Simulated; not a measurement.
# ZnPt (P1): convergence with wavefunction cutoff

Aim: find how far wavefunction cutoff must go before the results for ZnPt settle, at r2SCAN. This setting moves, with any that are tied to it; all else stays.

Program: an electronic-structure code. These are calculated values, not measurements. Logs are shortened: lines on timing, memory, paths and dates and some standing lists are left out, and cuts for length are marked.

## Step 1: The cell of the first run

The typed cell holds 2 atoms: a = 2.864 Å, b = 2.864 Å, c = 3.510 Å, α = 90.00°, β = 90.00°, γ = 90.00°.

The cell isn't the ideal one: atoms moved at random, drawn with an rms of 0.05 Å.

## Step 2: With wavefunction cutoff 400 eV

File input.yaml:

```yaml
crystal:
  lattice:
    - [2.864, 0.0, 0.0]
    - [0.0, 2.864, 0.0]
    - [0.0, 0.0, 3.51]
  atoms:
    - { symbol: Pt, position: [-0.016643, 0.0075, -0.006327] }
    - { symbol: Zn, position: [0.481718, 0.486185, 0.498094] }
hamiltonian:
  xc: r2scan
  pseudopotentials: { kind: nc, accuracy: standard }
kpoints:
  mp_grid: { grid: [7, 7, 6] }
scf:
  occupations: { method: methfessel_paxton, width: 0.1 }
output:
  forces: true
  stress: true
  eigenvalues: true
basis:
  ecutwfc: "400 eV"
```

Potentials or basis: PseudoDojo standard (PBE files).

Run with:

```console
$ dft run input.yaml --threads 2 --pin off --max-ram 5632MiB --backend cpu --events-out ev --progress --plain --runs-dir out
```

It took 8 s on 2 threads of Arm Neoverse V2, shared host; peak memory 0.33 GiB.

Results:

```yaml
Free_energy: -9109.8365 eV
Pressure: -2.7 GPa
Largest_force: 0.201 eV/Å
Band_gap_on_the_k_mesh: none (metal or under the smearing width)
```

## Step 3: With wavefunction cutoff 500 eV

input.yaml: that of step 2 with these lines changed.

```diff
@@ -20,2 +20,2 @@
 basis:
-  ecutwfc: "400 eV"
+  ecutwfc: "500 eV"
```

Potentials or basis: PseudoDojo standard (PBE files).

Run with:

```console
$ dft run input.yaml --threads 2 --pin off --max-ram 5632MiB --backend cpu --events-out ev --progress --plain --runs-dir out
```

Wall time 11 s (2 threads of Arm Neoverse V2, shared host); peak memory 0.37 GiB.

What came out:

```
Free energy            : -9228.4815 eV
Pressure               : -7.5 GPa
Largest force          : 0.299 eV/Å
Band gap on the k mesh : none (metal or under the smearing width)
```

## Step 4: With wavefunction cutoff 600 eV

input.yaml: that of step 3 with these lines changed.

```diff
@@ -20,2 +20,2 @@
 basis:
-  ecutwfc: "500 eV"
+  ecutwfc: "600 eV"
```

Run with:

```console
$ dft run input.yaml --threads 2 --pin off --max-ram 5632MiB --backend cpu --events-out ev --progress --plain --runs-dir out
```

Wall time 12 s (2 threads of Arm Neoverse V2, shared host); peak memory 0.4 GiB.

What came out:

- Free energy: -9280.3291 eV
- Pressure: -4.9 GPa
- Largest force: 0.288 eV/Å
- Band gap on the k mesh: none (metal or under the smearing width)

## Step 5: With wavefunction cutoff 700 eV

input.yaml: that of step 4 with these lines changed.

```diff
@@ -20,2 +20,2 @@
 basis:
-  ecutwfc: "600 eV"
+  ecutwfc: "700 eV"
```

Run with:

```console
$ dft run input.yaml --threads 2 --pin off --max-ram 5632MiB --backend cpu --events-out ev --progress --plain --runs-dir out
```

Wall time 16 s (2 threads of Arm Neoverse V2, shared host); peak memory 0.44 GiB.

What came out:

```
Free energy            : -9299.7190 eV
Pressure               : -5.3 GPa
Largest force          : 0.212 eV/Å
Band gap on the k mesh : none (metal or under the smearing width)
```

## Step 6: With wavefunction cutoff 850 eV

input.yaml: that of step 5 with these lines changed.

```diff
@@ -20,2 +20,2 @@
 basis:
-  ecutwfc: "700 eV"
+  ecutwfc: "850 eV"
```

Potentials or basis: PseudoDojo standard (PBE files).

Run with:

```console
$ dft run input.yaml --threads 2 --pin off --max-ram 5632MiB --backend cpu --events-out ev --progress --plain --runs-dir out
```

Wall time 23 s (2 threads of Arm Neoverse V2, shared host); peak memory 0.52 GiB.

It converged, with:

| Quantity | Value |
| --- | --- |
| Free energy | -9306.5220 eV |
| Pressure | -3.9 GPa |
| Largest force | 0.261 eV/Å |
| Band gap on the k mesh | none (metal or under the smearing width) |

## Step 7: With wavefunction cutoff 1000 eV

input.yaml: that of step 6 with these lines changed.

```diff
@@ -20,2 +20,2 @@
 basis:
-  ecutwfc: "850 eV"
+  ecutwfc: "1000 eV"
```

Run with:

```console
$ dft run input.yaml --threads 2 --pin off --max-ram 5632MiB --backend cpu --events-out ev --progress --plain --runs-dir out
```

Wall time 29 s (2 threads of Arm Neoverse V2, shared host); peak memory 0.56 GiB.

It converged, with:

| Quantity | Value |
| --- | --- |
| Free energy | -9307.1785 eV |
| Pressure | -3.9 GPa |
| Largest force | 0.249 eV/Å |
| Band gap on the k mesh | none (metal or under the smearing width) |

## Step 8: With wavefunction cutoff 1200 eV

input.yaml: that of step 7 with these lines changed.

```diff
@@ -20,2 +20,2 @@
 basis:
-  ecutwfc: "1000 eV"
+  ecutwfc: "1200 eV"
```

Run with:

```console
$ dft run input.yaml --threads 2 --pin off --max-ram 5632MiB --backend cpu --events-out ev --progress --plain --runs-dir out
```

It took 40 s on 2 threads of Arm Neoverse V2, shared host; peak memory 0.59 GiB.

It converged, with:

* Free energy: -9307.2061 eV
* Pressure: -3.9 GPa
* Largest force: 0.250 eV/Å
* Band gap on the k mesh: none (metal or under the smearing width)

## Step 9: With wavefunction cutoff 1400 eV

input.yaml: that of step 8 with these lines changed.

```diff
@@ -20,2 +20,2 @@
 basis:
-  ecutwfc: "1200 eV"
+  ecutwfc: "1400 eV"
```

Potentials or basis: PseudoDojo standard (PBE files).

Run with:

```console
$ dft run input.yaml --threads 2 --pin off --max-ram 5632MiB --backend cpu --events-out ev --progress --plain --runs-dir out
```

It took 51 s on 2 threads of Arm Neoverse V2, shared host; peak memory 0.67 GiB.

It converged, with:

| Quantity | Value |
| --- | --- |
| Free energy | -9307.2074 eV |
| Pressure | -3.9 GPa |
| Largest force | 0.250 eV/Å |
| Band gap on the k mesh | none (metal or under the smearing width) |

## Step 10: With wavefunction cutoff 1700 eV

input.yaml: that of step 9 with these lines changed.

```diff
@@ -20,2 +20,2 @@
 basis:
-  ecutwfc: "1400 eV"
+  ecutwfc: "1700 eV"
```

Potentials or basis: PseudoDojo standard (PBE files).

Run with:

```console
$ dft run input.yaml --threads 2 --pin off --max-ram 5632MiB --backend cpu --events-out ev --progress --plain --runs-dir out
```

Output:

```text
Warning: hamiltonian.xc reads the kinetic-energy density τ on the library's norm-conserving files, and those of Pt, Zn were made for PBE. This build holds files of Pt, Zn that were made for r²SCAN, which a deck under this functional can read where it names no table (hamiltonian.pseudopotentials.accuracy or source), types no xc_functional and has no exact exchange, max_exx_coeff or level of output.embedding that keeps them out. To compare such runs, type hamiltonian.pseudopotentials: {kind: paw, frozen_core: stored} on both or, where PAW refuses one, {kind: nc, accuracy: standard}
Warning: RAYON_NUM_THREADS=2 ignored (pool sized by the plan → 2); use --threads N
Engine: dft, aarch64-unknown-linux-gnu
Pseudopotentials: kind: nc
Pseudopotential: Pt, nc, valence charge 18, recommended cutoff 1142.878222 eV (normal), Pt.nc.paw (PseudoDojo's, or run here from an input of PseudoDojo's; its table is named by hamiltonian.pseudopotentials.accuracy)
Pseudopotential: Zn, nc, valence charge 20, recommended cutoff 1142.878222 eV (normal), Zn.nc.paw (PseudoDojo's, or run here from an input of PseudoDojo's; its table is named by hamiltonian.pseudopotentials.accuracy)
Functional definition: r2SCAN
  parameter k0 = 0.174
  parameter k1 = 0.065
  parameter a1 = 4.9479
  exchange = r2scan_x(k0 = k0, k1 = k1, a1 = a1)
  correlation = r2scan_c
Crystal: 2 atoms, lattice volume = 28.791 Å³
Basis set: ecut = 1700 eV, 4651 PW (Γ), exchange–correlation on 160×160×192 points (64 copies of the dense FFT grid, shifted against one another)
Bands: 23, of which v1, the nominal top of the filled ones, is band 19 counted from 1 (18 counted from 0)
Symmetry: 1 space group operations
Space group: P1 (ITA 1), of the structure as read, at distance tolerance 3.1e-5 Å
k-points: 148 of 294 (time reversal used)
Non-local potential: Pt, projectors of the file, l = 0: 2, l = 1: 2, l = 2: 2, l = 3: 2
Non-local potential: Zn, projectors of the file, l = 0: 2, l = 1: 2, l = 2: 2
Initial density: superposition of atomic densities (chi_scale 0.1, normalization cell, long waves kept (reshape's long-wave potential 0.00 eV rms))
Initial wavefunctions: pseudopotential atomic-orbital guess
Functional: x = r2scan, c = r2scan; τ floored in thin density (d = 2e-4 eV/Å³)
SCF iter   1: F=—  HF=-9308.635313 eV  |F-HF|=—  |Δ(HF+E_count)|=         —  Δρ=1.45e-1  dr2=6.36e0  dr2_τ=7.72e0  ethr=3.10e-3  ⟨swp⟩=4.9  Hψ=14131  notcnv=0
preconditioner: auto → none  [insulator: Δε(μ)=0.094 eV  Ē_g=12.899 eV  σ=0.100 eV  W_gap=0.57  n_scr=14 (ndim 8)  ℏωp=32.5 eV  f_vac=0.000  D(μ)=0.76/eV (n_scr^D=2)  ε∞_Penn≈7.3]
SCF iter   2: F=—  HF=-9308.291679 eV  |F-HF|=—  |Δ(HF+E_count)|=   3.44e-1  S|Δr|=    0.00e0  Δρ=1.02e-1  dr2=4.18e0  dr2_τ=1.52e1  ethr=3.10e-3  ⟨swp⟩=3.9  Hψ=8706  notcnv=0  defer=10
SCF iter   3: F=—  HF=-9307.196383 eV  |F-HF|=—  |Δ(HF+E_count)|=    1.10e0  S|Δr|=    0.00e0  Δρ=1.77e-2  dr2=2.84e-2  dr2_τ=3.03e-2  ethr=3.10e-3  ⟨swp⟩=3.5  Hψ=7269  notcnv=0  defer=10
SCF iter   4: F=—  HF=-9307.209439 eV  |F-HF|=—  |Δ(HF+E_count)|=   1.31e-2  S|Δr|=    0.00e0  Δρ=4.45e-3  dr2=4.12e-3  dr2_τ=5.33e-3  ethr=7.47e-5  ⟨swp⟩=2.2  Hψ=7584  notcnv=0  defer=10
SCF iter   5: F=—  HF=-9307.208513 eV  |F-HF|=—  |Δ(HF+E_count)|=   9.26e-4  S|Δr|=    0.00e0  Δρ=1.75e-3  dr2=4.31e-4  dr2_τ=2.97e-3  ethr=1.09e-5  ⟨swp⟩=2.3  Hψ=5385  notcnv=0  defer=10
SCF iter   6: F=—  HF=-9307.208518 eV  |F-HF|=—  |Δ(HF+E_count)|=   5.56e-6  S|Δr|=    0.00e0  Δρ=4.09e-4  dr2=3.54e-5  dr2_τ=6.51e-5  ethr=1.13e-6  ⟨swp⟩=2.5  Hψ=5353  notcnv=0  defer=10
SCF iter   7: F=—  HF=-9307.208481 eV  |F-HF|=—  |Δ(HF+E_count)|=   3.76e-5  S|Δr|=    0.00e0  Δρ=9.12e-5  dr2=9.97e-7  dr2_τ=1.55e-6  ethr=9.31e-8  ⟨swp⟩=2.2  Hψ=5180  notcnv=0  defer=10
SCF iter   8: F=—  HF=-9307.208481 eV  |F-HF|=—  |Δ(HF+E_count)|=   4.88e-7  S|Δr|=    0.00e0  Δρ=2.08e-5  dr2=1.18e-7  dr2_τ=8.55e-8  ethr=2.63e-10  ⟨swp⟩=7.4  Hψ=18403  notcnv=0
SCF iter   9: F=-9307.208481 eV  HF=-9307.208481 eV  |F-HF|=2.53e-9  |Δ(HF+E_count)|=   9.43e-9  S|Δr|=    0.00e0  Δρ=6.63e-6  dr2=8.85e-9  dr2_τ=2.32e-8  ethr=2.63e-10  ⟨swp⟩=5.0  Hψ=12784  notcnv=0
SCF 1 converged in 9 iterations: F = -9307.208481 eV  dr2 = 8.85e-9
SCF converged after 9 iterations
Stability not checked: this state was not tested for a lower state beside it, because cold or Methfessel-Paxton smearing, or corrected tetrahedra, fill the levels in a way that the test cannot read (fill_not_monotonic; see scf.lower_state_search)
Free energy (F): -9307.208481 eV
Harris-Foulkes:  -9307.208481 eV  (|F-HF|=2.53e-9)
Internal energy: -9307.207609 eV  (E = F + TS)
E sigma→0 (E₀):  -9307.208263 eV
Entropy (-TS):   -0.000872 eV (-0.436 meV/atom)
Fermi energy:    19.878577 eV
--- Per-component energies (eV) ---
  E_band       = -652.022479
  E_kinetic    = 3545.939316
  E_local      = -6633.794912  (includes V_loc(G=0)·N_el)
  E_nonlocal   = -1093.584582
  E_hartree    = 2380.440840
  E_xc         = -1326.777348
  E_vxc        = -1325.396291  (∫ρ·V_xc dr)
  E_vtau       = 93.927421  (kinetic-family band-sum trace: ∫τ·v_τ [+ j·A + Jᵃ·Aᵃ] dr)
  E_ewald      = -6179.430924
  E_smearing   = -0.000872  (= −TS)
  E_closure    = 0.000000  (closes the sum)
  Σ components = -9307.208481   (vs F -9307.208481, Δ=0.00e0)
--- Forces (eV/Å), atoms counted from 1 ---
  atom   1  Pt    -0.01803038    -0.23075139     0.09549508
  atom   2  Zn     0.01802953     0.23074134    -0.09554267
  max |Σ_I F_I| component: 4.76e-5 eV/Å
--- Stress (GPa, compression-positive) ---
       -3.283740       0.020658      -0.010508
        0.020658      -3.411483      -0.134550
       -0.010508      -0.134550      -4.925370
  P = ⅓ Tr σ = -3.8735 GPa (-38.735 kbar)
--- Band table (eV; the first three rows and the last of 148) ---
  k-point 0: bands = ["-111.3501", "-81.0460", "-63.2741", "-63.2738", "-63.2519", "-34.2421", "-34.1325", "-34.1314", "9.0831", "11.7721", "11.8050", "12.5511", "12.5563", "12.7760", "15.0885", "15.6634", "18.2111", "18.2174", "18.8104", "22.4726", "28.7338", "28.7375", "29.1324"]
  k-point 1: bands = ["-111.3501", "-81.0459", "-63.2741", "-63.2738", "-63.2519", "-34.2466", "-34.1323", "-34.1312", "9.5056", "11.8647", "11.8714", "12.5761", "12.5803", "12.7866", "15.0159", "15.5151", "17.9722", "17.9729", "18.7944", "20.6942", "29.5289", "29.5451", "31.6020"]
  k-point 2: bands = ["-111.3501", "-81.0458", "-63.2741", "-63.2738", "-63.2521", "-34.2557", "-34.1319", "-34.1308", "10.6817", "12.0140", "12.0535", "12.6296", "12.6304", "12.8078", "14.7840", "14.8613", "17.5256", "17.5337", "18.4921", "18.7621", "31.5832", "31.6040", "33.1044"]
  k-point 147: bands = ["-111.3497", "-81.0372", "-63.2809", "-63.2750", "-63.2512", "-34.3108", "-34.2262", "-34.1521", "11.9639", "12.2180", "12.3825", "12.4190", "12.5638", "13.7315", "15.1438", "15.9827", "16.0517", "17.8234", "18.1677", "21.3882", "26.2312", "29.0158", "30.9568"]
```

Run time: 47 s. Hardware: 2 threads of Arm Neoverse V2, shared host; peak memory 0.83 GiB.

What came out:

```
Free energy            : -9307.2085 eV
Pressure               : -3.9 GPa
Largest force          : 0.250 eV/Å
Band gap on the k mesh : none (metal or under the smearing width)
```

## Step 11: Summary

```
wavefunction cutoff  energy less the tightest run, at zero smearing (meV/atom)  pressure (GPa)  largest force (eV/Å)  SCF cycles  CPU time (s)  peak memory (GiB)
             400 eV                                                   98686.13           -2.67                 0.201          11            16               0.33
             500 eV                                                   39363.65           -7.53                 0.299           9            23               0.37
             600 eV                                                   13439.73           -4.89                 0.288           8            24                0.4
             700 eV                                                    3744.71           -5.25                 0.212           8            32               0.44
             850 eV                                                     343.23           -3.93                 0.261           9            47               0.52
            1000 eV                                                      15.00           -3.89                 0.249           9            58               0.56
            1200 eV                                                       1.19           -3.87                 0.250           9            80               0.59
            1400 eV                                                       0.56           -3.87                 0.250           9           100               0.67
            1700 eV                                                       0.00           -3.87                 0.250           9            94               0.83
```

Against the tightest run, the energy stays within 1 meV/atom from 1400 eV on; the pressure stays within 0.1 GPa from 850 eV on; the largest force stays within 0.005 eV/Å from 1000 eV on. The tightest run that finished is the yardstick and may itself not be fully converged.

Caveats: the meta-GGA runs on potentials made for a GGA; the potentials were made for another functional, which shifts forces and pressure.
